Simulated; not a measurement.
How much do the gradients of K3ScSi2O7 depend on the method?

Cell: a computed structure from the Materials Project (it need not be an observed phase), atoms as given.

```cif
data_K3ScSi2O7
_symmetry_space_group_name_H-M 'P6_3/mmc'
_symmetry_Int_Tables_number 194
_cell_length_a 5.6808
_cell_length_b 5.6808
_cell_length_c 13.8442
_cell_angle_alpha 90.000
_cell_angle_beta 90.000
_cell_angle_gamma 120.000
loop_
_atom_site_label
_atom_site_type_symbol
_atom_site_symmetry_multiplicity
_atom_site_Wyckoff_symbol
_atom_site_fract_x
_atom_site_fract_y
_atom_site_fract_z
K1 K 4 f 0.6667 0.3333 0.9072
K2 K 2 b 0.0000 0.0000 0.7500
Sc Sc 2 a 0.0000 0.0000 0.0000
Si Si 4 f 0.6667 0.3333 0.1290
O13 O 12 k 0.1751 0.8249 0.9076
O25 O 2 d 0.3333 0.6667 0.7500
```

One atom of each set is listed.

First run. Computed with an electronic-structure code: DFT, PBE, plane waves and PAW, scalar-relativistic, 420 eV cutoff, Γ-centred 5×5×2 k-points, Fermi–Dirac smearing 0.02 eV.

| site | V_zz (10²¹ V/m²) | η |
| --- | --- | --- |
| K1 | 4.38 | 0.00 |
| K2 | -4.26 | 0.00 |
| Sc | -0.050 | 0.00 |
| Si | 2.57 | 0.00 |
| O13 | 5.59 | 0.07 |
| O25 | 9.49 | 0.00 |

Second run. The same atoms and settings, except that the functional is r2SCAN and the cutoff is 500 eV.

Problem. Given the first result, estimate the second.

Solution. 

| site | V_zz | η | change of V_zz |
| --- | --- | --- | --- |
| K1 | 4.54 | 0.00 | +0.16 |
| K2 | -4.52 | 0.00 | -0.26 |
| Sc | -0.12 | 0.00 | -0.07 |
| Si | 2.61 | 0.00 | +0.04 |
| O13 | 5.55 | 0.08 | -0.04 |
| O25 | 9.36 | 0.00 | -0.13 |

The largest change of V_zz is on K2, from -4.26 to -4.52. In per cent, |V_zz| changes by +4 to +6 on K, +1 on Si, -1 on O (all sites that start above 0.5).

For the second run: The largest force is 0.4 eV/Å, so the atoms aren't at the calculated equilibrium and relaxing them would move these values.

Cost: of two timed runs behind this (inputs of 26 atoms), the shorter took 29 s of wall time and the longer 57 s, on one thread of Intel Xeon Platinum 8488C (Sapphire Rapids). Launch command: `dft run input.yaml --threads 1 --pin off --max-ram 2560MiB --backend cpu --events-out ev --progress --plain --runs-dir out`. The hosts were shared, and the program was a development build.
